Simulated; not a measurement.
zircon-structured LuAsO4

**What was measured.** A cell as deposited of tetragonal LuAsO4 (space group I4_1/amd), temperature not stated, from the Crystallography Open Database (1973, doi:10.1107/S0567740873002098), has a, c = 6.949, 6.227 Å and 12.53 Å³/atom.

Method: PBE, scalar-relativistic; no spin polarisation; PAW, 420 eV, 6×6×6 k-mesh, Gaussian smearing of 0.05 eV. The datasets are the program's generated set soft_2.

```cif
data_structure
_symmetry_space_group_name_H-M 'I4_1/amd:1'
_symmetry_Int_Tables_number 141
_cell_length_a 7.0495
_cell_length_b 7.0495
_cell_length_c 6.2897
_cell_angle_alpha 90.000
_cell_angle_beta 90.000
_cell_angle_gamma 90.000
_cell_volume 312.57
loop_
_atom_site_label
_atom_site_type_symbol
_atom_site_symmetry_multiplicity
_atom_site_Wyckoff_symbol
_atom_site_fract_x
_atom_site_fract_y
_atom_site_fract_z
_atom_site_occupancy
As1 As 4 b 0.00000 0.00000 0.50000 1
Lu1 Lu 4 a 0.00000 0.50000 0.25000 1
O1 O 16 h 0.50000 0.31778 0.82070 1
```

The start was a prototype's sites filled with these elements; the Crystallography Open Database holds the compound in this structure.

The cell above was scaled in volume, and shape and atoms were relaxed at each volume within its symmetry. Energies are counted from the cell above.

| V (Å³/atom) | ΔE (meV/atom) | P from the stress (GPa) |
| --- | --- | --- |
| 12.307 | 17.74 | 8.42 |
| 12.503 | 9.06 | 5.82 |
| 12.763 | 2.18 | 2.72 |
| 13.024 | 0.00 | 0.02 |
| 13.284 | 1.88 | -2.34 |
| 13.545 | 7.37 | -4.36 |
| 13.935 | 21.00 | -6.77 |
| 14.326 | 39.88 | -8.61 |

Problem. Do the energies and the pressures agree? Compare −ΔE/ΔV between neighbouring points (1 meV/Å³ = 0.1602 GPa) with the mean of their pressures.

Solution. 
```tsv
interval (Å³/atom)	−ΔE/ΔV (GPa)	mean P (GPa)
12.31 to 12.50	7.1	7.1
12.50 to 12.76	4.2	4.3
12.76 to 13.02	1.3	1.4
13.02 to 13.28	-1.2	-1.2
13.28 to 13.54	-3.4	-3.3
13.54 to 13.94	-5.6	-5.6
13.94 to 14.33	-7.7	-7.7
```
They differ by 0.05 GPa at most.

Problem. What do the two routes give for V0, B0 and B0′?

Solution. A third-order Birch–Murnaghan fit of the energies: V0 = 13.02 Å³/atom, B0 = 125 GPa, B0′ = 6.6. A polynomial of P in ln V, with B = −dP/d ln V at P = 0: V0 = 13.02 Å³/atom, B0 = 126 GPa, B0′ = 6.2. B0′ isn't converged to its last digit.

B0·V0 = 125.0 GPa × 13.02 Å³ = 10.16 eV/atom sets the scale: near the minimum ΔE ≈ ½ B0 V0 x², with x = V/V0 − 1, and a pressure of 1.3 GPa squeezes the volume by about 1 %. At the ends of the curve: x = −5.5 % predicts 15.4 meV/atom and the run gives 17.7; x = +10.0 % predicts 50.8 meV/atom and the run gives 39.9. Compression costs more and expansion less than the parabola says, since the crystal stiffens as it shrinks; B0′ measures that.

**Against experiment.** PBE gives 7.050, 6.290 Å and 13.02 Å³/atom, +3.9 % in volume (+1.3 % in length) from the database's cell. PBE usually overestimates volumes by a few per cent.

These numbers lack spin–orbit coupling.

Wall time of the runs with 12 atoms in the input, where recorded: PBE fixed-volume relaxation (7 runs), 17 to 30 s each; PBE single point, 22 s. They ran on 4 threads of Intel Xeon Gold 6455B (Sapphire Rapids). Launch command: `dft run input.yaml --threads 4 --pin off --max-ram 8192MiB --backend cpu --events-out ev --progress --plain --runs-dir out`. This isn't a like-for-like benchmark. The hosts were shared with other jobs. The program was a development build.
